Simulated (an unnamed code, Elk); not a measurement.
## unnamed-code LAPW against Elk on TiOs

```xyz
2
Lattice="3.0846 0.0000 0.0000 0.0000 3.0846 0.0000 0.0000 0.0000 3.0846" Properties=species:S:1:pos:R:3 pbc="T T T"
Ti    1.5423    1.5423    1.5423
Os    0.0000    0.0000    0.0000
```

Atoms are numbered in the order listed.

Structure from Materials Project entry mp-291 (possibly hypothetical), not relaxed further.

Spin–orbit coupling is left out, though it moves levels of the heavy atoms by tenths of an eV or more.

All numbers are computed: DFT, PBE, all-electron LAPW, scalar-relativistic (unnamed code); DFT, PBE, all-electron APW+lo, Dirac cores, scalar-relativistic bands (Elk 11.2.3 with local patches).

For LAPW: a Γ-centred 12×12×12 k mesh, Fermi–Dirac smearing of 0.08 eV, basis error target 0.5 meV/atom, no spin polarisation. Elk uses a Γ-centred 9×9×9 k mesh, Fermi–Dirac smearing of 0.0816 eV, R·Kmax = 8 on the mean sphere radius, lmax = 10.

Levels are in eV from the Fermi level of each run, named by the unnamed code's filling and matched by band index.

```
                                         quantity  unnamed    Elk  difference
third level below zero at M (0.500, 0.500, 0.000)  -5.262  -5.276      -0.014
  highest filled level at M (0.500, 0.500, 0.000)  -3.119  -3.123      -0.004
    lowest empty level at M (0.500, 0.500, 0.000)   0.921   0.910      -0.011
     third empty level at M (0.500, 0.500, 0.000)   1.155   1.148      -0.007
third level below zero at Γ (0.000, 0.000, 0.000)  -1.291  -1.298      -0.007
    lowest empty level at Γ (0.000, 0.000, 0.000)   1.888   1.876      -0.012
     third empty level at Γ (0.000, 0.000, 0.000)   3.678   3.682      +0.004
third level below zero at X (0.000, 0.500, 0.000)  -1.602  -1.605      -0.003
  highest filled level at X (0.000, 0.500, 0.000)  -0.076  -0.072      +0.004
    lowest empty level at X (0.000, 0.500, 0.000)   0.674   0.683      +0.009
     third empty level at X (0.000, 0.500, 0.000)   1.952   1.977      +0.025
```

(1) How closely do the listed levels (all under 8 eV) agree, and where least?

Results:

(1) On average within 9 meV; the largest difference is 25 meV, for the third empty level at X (0.000, 0.500, 0.000). Mesh, smearing or basis can differ between the runs, so the differences give a measure of numerical error and don't rank the programs.

Wall-clock times with 2 atoms in the input: unnamed code, 18 s, on one thread (processor not recorded). The unnamed code was a development build.
